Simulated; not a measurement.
Crystal: TlBr.

```
CELL_PARAMETERS angstrom
0.00000 3.34204 3.34204
3.34204 0.00000 3.34204
3.34204 3.34204 0.00000
ATOMIC_POSITIONS crystal
Tl 0.00000 0.00000 0.00000
Br 0.50000 0.50000 0.50000
```

The cell comes from a database or a generator and needn't be the stable form of this composition.

* Program: an electronic-structure code
* Task: relaxation of cell and atoms
* Functional: PBEsol
* Potentials or basis: all-electron LAPW, relativistic spinors
* Basis error allowed: 0.001 eV/atom
* k mesh: 5 × 5 × 5
* Occupations: fermi-dirac, width 0.05 eV
* Spin: spin-orbit coupling, no magnetisation

At the start: volume 37.33 Å³/atom.

How do energy, volume and symmetry change on relaxing?

Over 5 steps the energy falls by 10.3 meV/atom and the volume is 34.85 Å³/atom (-6.6 %); space group Fm-3m (No. 225, to 0.05 Å).

The path:
```
step  energy change (eV)  largest force (eV/Å)  volume (Å³)
   1              0.0000                0.0000        74.66
   2             -0.0163                0.0000        71.85
   3             -0.0204                0.0000        69.35
   4             -0.0205                0.0000        69.70
   5             -0.0205                0.0000        69.70
```

Final structure:
```
Tl Br
1.0
     0.00000    3.26635    3.26635
     3.26635    0.00000    3.26635
     3.26635    3.26635    0.00000
Tl Br
1 1
Direct
  0.00000 0.00000 0.00000
  0.50000 0.50000 0.50000
```

Timing: the PBEsol cell relaxation with spin-orbit coupling behind this (2 atoms in its input) took 93 s of wall time on one thread of Arm Neoverse V1, with a peak memory of 0.38 GiB. The command was `dft run input.yaml --threads 1 --pin off --max-ram 3072MiB --backend cpu --events-out ev --progress --plain --runs-dir out`. The host was shared with other jobs. The program was a development build.
